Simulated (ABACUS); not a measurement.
The system is SiC (Moissanite 3C).

```xyz
2
Lattice="0.0000 2.1790 2.1790 2.1790 0.0000 2.1790 2.1790 2.1790 0.0000" Properties=species:S:1:pos:R:3 pbc="T T T"
Si    0.0000    0.0000    0.0000
C     3.2685    3.2685    3.2685
```

Base run:

- Program: ABACUS 3.10.1
- Functional: r2SCAN
- Potentials or basis: SG15 ONCV 1.2 PBE
- Cutoff: 1293 eV
- Density cutoff: 5170 eV
- Basis: plane waves
- k mesh: 6 × 6 × 6
- Occupations: fermi-dirac, width 0.05 eV
- Spin: no spin polarisation

Its results: band gap on the k mesh 1.72 eV, indirect (least direct gap 5.07 eV); pressure 1.2 GPa.

After a change of settings the same cell gave: band gap on the k mesh 1.47 eV, indirect (least direct gap 4.62 eV); pressure 2.2 GPa. Which change was it?
A. functional from r2SCAN to TPSS
B. functional from r2SCAN to SCAN
C. functional from r2SCAN to rSCAN
D. functional from r2SCAN to M06-L

A.

Caveats: the potentials were made for another functional, which shifts forces and pressure.

Not every run made on this cell is shown here.

Timing: 5 timed runs behind this (inputs of 2 atoms) needed 7.7 to 20 s of wall time each (median 11 s), on 4 MPI ranks of various AMD EPYC and Intel Xeon processors. Among them: r2SCAN band structure, 7.7 s; M06-L band structure, 20 s. This isn't a like-for-like benchmark. The hosts were shared, so the times are rough.
